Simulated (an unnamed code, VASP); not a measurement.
**One calculation of Cr, two programs**

```
CELL_PARAMETERS angstrom
-1.39423 1.39423 1.39423
1.39423 -1.39423 1.39423
1.39423 1.39423 -1.39423
ATOMIC_POSITIONS crystal
Cr 0.00000 0.00000 0.00000
```

Alike in both runs: functional LDA; k mesh 22 × 22 × 22; occupations gaussian, width 0.05 eV; no spin polarisation.

The unnamed code relaxed the structure, and its values are those at the end. VASP's run is a single point on that final structure, the one shown.

|  | VASP | unnamed code |
| --- | --- | --- |
| version | VASP 6.6.1 | unnamed code |
| potentials or method | VASP PAW LDA potentials, release 64 (Cr_pv) | scalar-relativistic, plane waves, PAW |
| plane-wave cutoff (eV) | 520 | 420 |
| valence electrons in the cell | 12 | 14 |

The unnamed code gave:

* gap on the k mesh at the Fermi level (eV): none
* pressure (GPa): 0.0

What did VASP give for the same quantities?

gap on the k mesh at the Fermi level (eV): none; pressure (GPa): 0.2.

A gap of «none» marks a metal or a gap that the smearing closes. The two sets of potentials don't hold the same shells in valence.

Caveats: the run has no spin polarisation. Spin polarisation is off, so any magnetic state and its effect on volume and gap are missing.

How long it took:

- unnamed code: 4.8 s of wall time on 1 thread of an Arm Neoverse V2, started by `dft run input.yaml --threads 1 --pin off --max-ram 2560MiB --backend cpu --events-out ev --progress --plain --runs-dir out`.

Each time is that of a single run on a host shared with other jobs, which can slow it. The unnamed code's time covers its whole relaxation, of 2 steps. The unnamed code was a development build. These times show the scale of the cost.
